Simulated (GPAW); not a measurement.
Runs of GPAW 26.7.0 on CdTe. Symmetry: F-43m, No. 216, cubic system. Conventional cell: a = 6.410 Å, b = 6.410 Å, c = 6.410 Å, α = 90.00°, β = 90.00°, γ = 90.00°. Te (site symmetry -43m) is surrounded by 4 Cd at 2.78 Å. Around Cd (site symmetry -43m) lie 4 Te at 2.78 Å. 

```tsv
task	level	potentials or basis	cell	k mesh	optimizer	fmax	max steps	convergence	gap on the mesh (eV)	pressure (GPa)	relaxed volume (Å³/atom)
single point	TB-mBJ	GPAW PAW data sets for LDA (gpaw-data 1.2.1), pw	as given	8 × 8 × 8	-	-	-	-	1.90	-	-
relaxation of cell and atoms	PBEsol+D3(BJ)+ATM	PAW data sets generated in the run's folder for this functional, pw	relaxed	7 × 7 × 7	BFGS	0.02 eV/Å	60	density=1e-05 forces=0.0001	0.77	0.0	(c)
relaxation of cell and atoms	PBEsol	PAW data sets generated in the run's folder for this functional, pw	relaxed	7 × 7 × 7	BFGS	0.02 eV/Å	60	density=1e-05 forces=0.0001	(b)	0.0	33.83
relaxation of cell and atoms	PBEsol+D3(BJ)	PAW data sets generated in the run's folder for this functional, pw	relaxed	7 × 7 × 7	BFGS	0.02 eV/Å	60	density=1e-05 forces=0.0001	0.78	0.0	32.62
relaxation of cell and atoms	PBEsol+D3	PAW data sets generated in the run's folder for this functional, pw	relaxed	7 × 7 × 7	BFGS	0.02 eV/Å	60	density=1e-05 forces=0.0001	0.77	0.0	32.81
relaxation of cell and atoms	PBEsol+D4	PAW data sets generated in the run's folder for this functional, pw	relaxed	7 × 7 × 7	BFGS	0.02 eV/Å	60	density=1e-05 forces=0.0001	0.74	0.0	(a)
```

Alike in all rows: no spin polarisation; cutoff (eV) 600; smearing fermi-dirac 0.05 eV.

Problem. Estimate the missing entries.

Solution. (a) 33.09; (b) 0.68; (c) 32.75.

Caveats: spin-orbit coupling is left out, which moves the levels of the heavy elements; the real-space grid changes only in steps as the cell moves (some runs); a model potential gives levels but no total energy (some runs); the PAW data sets were made with another functional, which shifts forces and pressure a little (some runs).

A k mesh can miss the band edges, and the runs leave out spin-orbit coupling on Cd, Te.

Run times: 6 timed runs behind this (inputs of 2 atoms) needed 94 s to 3.3 min of wall time each (median 1.9 min), on one thread of Intel Xeon at 2.5 GHz (Skylake/Cascade Lake). Of these: PBEsol+D3(BJ) cell relaxation, 94 s; PBEsol+D3 cell relaxation, 1.8 min; PBEsol cell relaxation, 2 min; TB-mBJ single point, 2.8 min; PBEsol+D4 cell relaxation, 3.3 min. The times give a sense of scale, and aren't a controlled comparison. The hosts were shared, so the times are rough.
